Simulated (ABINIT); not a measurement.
Runs of ABINIT 10.8.3 (patched build) on ZrO2. The structure is cubic, space group Fm-3m (No. 225). The conventional cell has a = 5.090 Å, b = 5.090 Å, c = 5.090 Å, α = 90.00°, β = 90.00°, γ = 90.00°. Around Zr (site symmetry m-3m) lie 8 O at 2.20 Å. O (site symmetry -43m) is surrounded by 4 Zr at 2.20 Å. Measurements of this composition are mostly on another form, of space group No. 14.

| task | level | potentials or basis | k mesh | cutoff (eV) | fine-grid cutoff | gap on the mesh (eV) | pressure (GPa) |
| --- | --- | --- | --- | --- | --- | --- | --- |
| band structure | LDA | PseudoDojo NC SR LDA v0.4.1 standard | 9 × 9 × 9 | 1143 | - | (a) | -9.8 |
| band structure | PBE | SG15 NC PBE v1.2 | 9 × 9 × 9 | 1143 | - | 3.41 | (b) |
| band structure | PBEsol | PseudoDojo NC SR PBEsol v0.4.1 standard | 9 × 9 × 9 | 1143 | - | 3.34 | -4.1 |
| single point | LDA | JTH PAW LDA v2.0 | 12 × 12 × 12 | 626 | 1224.51 eV | 3.24 | -10.1 |

Alike in all rows: no spin polarisation; cell as given; smearing fermi-dirac 0.05 eV.

Task: Fill in the values left out.

Result: (a) 3.30; (b) 3.5.

A k mesh can miss the band edges, and the runs leave out spin-orbit coupling on Zr.

Wall-clock times with 3 atoms in the input: LDA single point, 45 s; PBE band structure, 2.3 min; PBEsol band structure, 2.5 min; LDA band structure, 3.1 min. They ran on one thread of Arm Neoverse V1. Launch command: `abinit run.abi > log 2>&1`. Each time covers all that its run computed. The hosts were shared, so the times are rough.
